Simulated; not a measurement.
GaNi3 (Pm-3m); volume scaled by 1.25.

```yaml
crystal:
  lattice:
    - [3.80962, 0.00000, 0.00000]
    - [0.00000, 3.80962, 0.00000]
    - [0.00000, 0.00000, 3.80962]
  atoms:
    - { symbol: Ga, position: [0.00000, 0.00000, 0.00000] }
    - { symbol: Ni, position: [0.50000, 0.00000, 0.50000] }
    - { symbol: Ni, position: [0.00000, 0.50000, 0.50000] }
    - { symbol: Ni, position: [0.50000, 0.50000, 0.00000] }
```

The reference geometry is a structure from the Materials Project; nothing is relaxed.

Settings: PBE, 8×8×8 k mesh, Fermi–Dirac smearing of 0.08 eV. PAW means the program on its default frozen-core files. Site moments are integrated in spheres about the atoms. Start moments (μB): Ni2 1.5, Ni3 1.5, Ni4 1.5.

The self-consistent cycle went as follows.

| iteration | Harris–Foulkes energy less the last (meV) | density residual (eV) | M (μB) | ∫|m| (μB) |
| --- | --- | --- | --- | --- |
| 1 | -514.394 | 8.3e+00 | 1.3185 | 1.6782 |
| 2 | 8.287 | 5.9e-01 | 1.4877 | 1.8810 |
| 3 | 12.270 | 7.3e-01 | 1.2627 | 1.6714 |
| 4 | 134.378 | 2.8e-01 | 1.3016 | 1.7131 |
| 5 | 88.609 | 5.4e-02 | 1.1821 | 1.5891 |
| 6 | 55.874 | 1.5e-02 | 1.1172 | 1.5143 |
| 7 | 38.338 | 1.1e-03 | 1.0523 | 1.4356 |
| 8 | -37.040 | 2.5e-01 | 0.9316 | 1.2433 |
| 9 | -0.908 | 1.3e-02 | 0.8191 | 1.0901 |
| 10 | 0.227 | 3.3e-04 | 0.8235 | 1.0738 |
| 11 | 0.099 | 2.4e-04 | 0.8220 | 1.0594 |
| 12 | -0.027 | 2.8e-04 | 0.8194 | 1.0480 |
| 13 | -0.006 | 2.7e-06 | 0.8150 | 1.0379 |
| 14 | 0.000 | 4.9e-08 | 0.8139 | 1.0353 |
| 15 | 0.000 | 3.9e-09 | 0.8136 | 1.0346 |

Site moments (μB): Ga1 -0.02, Ni2 0.30, Ni3 0.30, Ni4 0.30. Cell moment 0.81 μB.

The runs typed with the search for lower states off end where their start leads. None of this fixes the real material's magnetic order: only patterns that fit the cell were computed, at zero temperature, with a functional that can overstate moments.

Time and hardware: the run behind this (4 atoms in its input) needed 10 s on 2 threads of Arm Neoverse V1, with a peak memory of 0.42 GiB. Command: `dft run input.yaml --threads 2 --pin off --max-ram 6144MiB --backend cpu --events-out ev --progress --plain --runs-dir out`. The host was shared with other jobs. The program was a development build.
